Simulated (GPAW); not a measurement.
# ZrPbO3 in GPAW: convergence with k mesh

The system is ZrPbO3.

```xyz
5
Lattice="4.2089 0.0000 0.0000 0.0000 4.2089 0.0000 0.0000 0.0000 4.2089" Properties=species:S:1:pos:R:3 pbc="T T T"
Pb    2.1045    2.1045    2.1045
Zr    0.0000    0.0000    0.0000
O     0.0000    2.1045    0.0000
O     0.0000    0.0000    2.1045
O     2.1045    0.0000    0.0000
```

The cell is a database's computed one.

| Quantity | Value |
| --- | --- |
| Program | GPAW 26.7.0 |
| Task | convergence study |
| Functional | PBE |
| Potentials or basis | GPAW PAW data sets (gpaw-data 1.2.1) |
| Cutoff | 800 eV |
| Basis | pw |
| k mesh | 2 × 2 × 2 |
| Occupations | fermi-dirac, width 0.05 eV |
| Spin | no spin polarisation |

These are the settings of the first run; the series varies k mesh, with any setting tied to it.

Hardware: 1 thread of Arm Neoverse V2, on a shared host.

```tsv
k mesh	energy less the tightest run, at zero smearing (meV/atom)	pressure (GPa)	gap on the mesh (eV)	SCF cycles	CPU time (s)	peak memory (GiB)
2 × 2 × 2	132.27	-1.58	2.178	10	11	0.19
3 × 3 × 3	10.59	-3.31	3.463	10	11	0.19
4 × 4 × 4	2.70	-3.35	2.266	10	23	0.21
5 × 5 × 5	0.24	-3.39	2.770	10	23	0.21
6 × 6 × 6	0.09	-3.39	2.271	10	43	0.24
7 × 7 × 7	0.01	-3.39	2.547	10	43	0.24
9 × 9 × 9	0.00	-3.39	2.443	10	73	0.29
```

Against the tightest run, the energy stays within 1 meV/atom from 5 × 5 × 5 on; the pressure stays within 0.1 GPa from 3 × 3 × 3 on. Not settled before the last step: the gap on the mesh (to 0.01 eV). Meshes of other sizes hit other points, so gaps and Fermi surfaces needn't settle smoothly. The tightest run that finished is the yardstick and may itself not be fully converged.

Caveat, for the tightest run too: spin-orbit coupling is left out, which as a rule narrows the gap of such compounds by several tenths of an eV; an odd mesh through Γ misses points on the zone boundary, where band edges often lie.
